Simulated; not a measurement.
# A run on Al2O3 that went wrong

The input below was meant for crystalline Al2O3, with PBE, plane waves and PAW.

```yaml
crystal:
  lattice:
    - [2.3988000139, 1.3849478338, 4.4627087]
    - [-2.3988000139, 1.3849478338, 4.4627087]
    - [0.0, -2.7698956675, 4.4627087]
  atoms:
    - { symbol: Al, position: [0.0, 0.0, 0.0] }
    - { symbol: Al, position: [0.5, 0.5, 0.5] }
    - { symbol: Al, position: [0.69319815, 0.69319815, 0.69319815] }
    - { symbol: Al, position: [0.30680185, 0.30680185, 0.30680185] }
    - { symbol: O, position: [0.39603771, 0.10797252, 0.72036147] }
    - { symbol: O, position: [0.89202748, 0.27963853, 0.60396229] }
    - { symbol: O, position: [0.27963853, 0.60396229, 0.89202748] }
    - { symbol: O, position: [0.72036147, 0.39603771, 0.10797252] }
    - { symbol: O, position: [0.10797252, 0.72036147, 0.39603771] }
    - { symbol: O, position: [0.60396229, 0.89202748, 0.27963853] }
basis:
  ecutwfc: 420
kpoints:
  mp_grid: { grid: [6, 6, 6] }
hamiltonian:
  xc: pbe
scf:
  occupations: { method: gaussian, width: 0.02 }
  max_iter: 3
output:
  forces: true
  stress: true
  eigenvalues: true
```

Command:

```bash
dft run input.yaml --threads 2 --pin off --max-ram 5120MiB --backend cpu --events-out ev --progress --plain --runs-dir out
```

From the log (HF is the Harris–Foulkes energy, dr2 the density residual in eV):

```text
Pseudopotential: Al, paw, valence charge 3, recommended cutoff 420 eV (normal)
Pseudopotential: O, paw, valence charge 6, recommended cutoff 420 eV (normal)
Crystal: 10 atoms, lattice volume = 88.956 Å³
Basis set: ecut = 420 eV, 1725 PW (Γ), exchange–correlation on 72×72×72 points (8 copies of the dense FFT grid, shifted against one another)
Bands: 34, of which v1, the nominal top of the filled ones, is band 24 counted from 1 (23 counted from 0)
Symmetry: 6 space group operations
Space group: R-3 (ITA 148), of the structure as read, at distance tolerance 4.5e-5 Å
k-points: 40 of 216
Initial density: superposition of atomic densities, corrected by the library's trained network
SCF iter   1: HF=-5568.889778 eV  Δρ=2.24e-3  dr2=2.47e-3
SCF iter   2: HF=-5568.890716 eV  Δρ=1.14e-3  dr2=6.43e-4
SCF iter   3: HF=-5568.891260 eV  Δρ=2.96e-4  dr2=5.52e-5
Error: did not converge after 3 iterations: dr2 = 5.52e-5 (threshold 1.00e-7), under the density mixer `msr1`, which `scf.mixing.algorithm: auto` chose by the deck's other keys (type `scf.mixing.algorithm: msr1` to keep it); raise `scf.max_iter`, which need not help a stalled SCF …
```

**Question.** Why did this happen?

**Answer.** The fault is too few SCF iterations allowed. The limit came before the density residual met its threshold. The cure is a higher or no limit.

Mended input, as a difference:

```diff
 scf:
-  max_iter: 3
```

Result of the mended run: a pressure of 8.02 GPa, a largest force of 0.249 eV/Å, a gap on the mesh of 6.07 eV.

The mended run took 7.8 s on 2 threads of Intel(R) Xeon(R) Processor @ 2.50GHz (Skylake/Cascade Lake), on a shared host, peak memory 0.43 GiB.

This form isn't the usual stable structure of the compound.